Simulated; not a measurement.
Runs of the program on LaS. Symmetry: Fm-3m, No. 225, cubic system. The conventional cell has a = 5.854 Å, b = 5.854 Å, c = 5.854 Å, α = 90.00°, β = 90.00°, γ = 90.00°. La (site symmetry m-3m) has 6 S at 2.93 Å as nearest neighbours. S (site symmetry m-3m) has 6 La at 2.93 Å as nearest neighbours.

| task | level | cutoff (eV) | pressure (GPa) | V0 of scaled cells (Å³/atom) | B0 (GPa) |
| --- | --- | --- | --- | --- | --- |
| equation of state | LDA | - | - | 24.01 | (b) |
| band structure | r2SCAN | 168 | 1.6 | - | - |
| equation of state | r2SCAN | - | - | (a) | 84 |
| band structure | LDA | 167 | -3.7 | - | - |
| band structure | PBEsol | 168 | -2.0 | - | - |

Alike in all rows: potentials or basis all-electron LAPW, scalar-relativistic; no spin polarisation; cell as given; k mesh 8 × 8 × 8; smearing fermi-dirac 0.05 eV; basis error allowed 0.001 eV/atom.

**Question.** Estimate the missing entries.

**Answer.** (a) 25.55; (b) 95.

Time and hardware: 5 timed runs behind this (inputs of 2 atoms) needed 4.5 to 34 s of wall time each (median 5.8 s), on 2 threads of Arm Neoverse V1 or Arm Neoverse V2. The hosts were shared with other jobs. The program was a development build.
